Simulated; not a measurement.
**Contact densities of LiIn against volume**

```
CELL_PARAMETERS angstrom
0.00000 3.39300 3.39300
3.39300 0.00000 3.39300
3.39300 3.39300 0.00000
ATOMIC_POSITIONS crystal
Li 0.00000 0.00000 0.00000
Li 0.25000 0.25000 0.25000
In 0.50000 0.50000 0.50000
In 0.75000 0.75000 0.75000
```

Atom numbers follow the list: Li1, Li2, In3, In4.

The cell is COD entry 1539527, as deposited and not checked against the literature; nothing was relaxed. It is an old determination, and later ones may differ.

Spin–orbit coupling is left out, though it moves levels of the heavy atoms by tenths of an eV or more.

The calculation used DFT, PBEsol, all-electron PAW with datasets made for the crystal, scalar-relativistic.

Sampling and basis: a Γ-centred 9×9×9 k mesh, Fermi–Dirac smearing of 0.03 eV, cutoff 240 eV (chosen by the program for this cell), no spin polarisation.

The contact density is the mean electron density over the nuclear volume; its changes follow the s electrons' response to bonding and compression. Changes below are taken from the unscaled cell, where it is 92.9627 e/Å³ at Li1, 1.13131e+06 e/Å³ at In3.

| V/V(cell) | P (GPa) | Δρ(0) Li1 (e/Å³) | Δρ(0) In3 (e/Å³) |
| --- | --- | --- | --- |
| 0.9400 | 2.6 | 0.02 | ? |
| 0.9600 | 1.6 | 0.01 | -2.79 |
| 0.9800 | 0.7 | 0.01 | -1.45 |
| 0.9900 | 0.3 | 0.00 | -0.73 |
| 1.0000 | -0.1 | 0.00 | 0.00 |
| 1.0100 | -0.5 | 0.00 | ? |
| 1.0200 | -0.8 | -0.01 | 1.43 |
| 1.0400 | -1.5 | -0.01 | ? |
| 1.0600 | -2.0 | -0.02 | 4.63 |

Problem. Fill in "Δρ(0) In3 (e/Å³)" for the row "1.0400".

Solution. 2.93.

Problem. What belongs in the row "0.9400", column "Δρ(0) In3 (e/Å³)"?

Solution. -3.97.

Problem. Give the missing entry: row "1.0100", column "Δρ(0) In3 (e/Å³)".

Solution. 0.72.

The datasets are made afresh for each cell, so very small changes are uncertain.

Timing: 9 timed runs behind this (inputs of 4 atoms) took 5.1 to 14 s of wall time each (median 6.9 s), on one thread of Arm Neoverse V1 or Intel Xeon Platinum 8488C (Sapphire Rapids). Launch command: `dft run input.yaml --threads 1 --pin off --max-ram 4096MiB --backend cpu --events-out ev --progress --plain --runs-dir out`. The hosts were shared, and the program was a development build.
